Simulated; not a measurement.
Computed with DFT PBE, scalar-relativistic, plane waves, PAW. Cutoff 420 eV, Γ-centred meshes of about 0.25 Å⁻¹ or finer for metals and 0.3 Å⁻¹ for insulators (2π included), Gaussian smearing. No spin polarisation.

A is a structure of SiP2 on record, a cell as deposited in COD. B is the lowest cell that a search over 27 trial structures found, relaxed at this level.

A.

Space group Pa-3 (No. 205). a = 5.682 Å, b = 5.682 Å, c = 5.682 Å, α = 90.00°, β = 90.00°, γ = 90.00°
| atom | site | symmetry | x | y | z |
| --- | --- | --- | --- | --- | --- |
| Si | 4a | .-3. | 0.0000 | 0.0000 | 0.0000 |
| P | 8c | .3. | 0.3800 | 0.3800 | 0.3800 |

B.

Space group Pa-3 (No. 205). a = 5.744 Å, b = 5.744 Å, c = 5.744 Å, α = 90.00°, β = 90.00°, γ = 90.00°
```
atom  site  symmetry       x       y       z
  Si    4a      .-3. 0.0000  0.0000  0.0000
   P    8c       .3. 0.6090  0.8910  0.1090
```

Problem. Relax A in the same way. Is it the structure of B, and which is lower?

Solution. A relaxes into the same structure; its volume changes by 3.3 % to 15.79 Å³/atom. The two are level, and the search found it.

Some types were kept out of the candidates beforehand, so the set may lack a known form.

Timing: of two of the runs behind this (PBE cell relaxation; inputs of 12 atoms), the shorter took 71 s of wall time and the longer 94 s, on one thread of Intel Xeon at 2.5 GHz (Skylake/Cascade Lake). The hosts were shared with other jobs. The program was a development build.
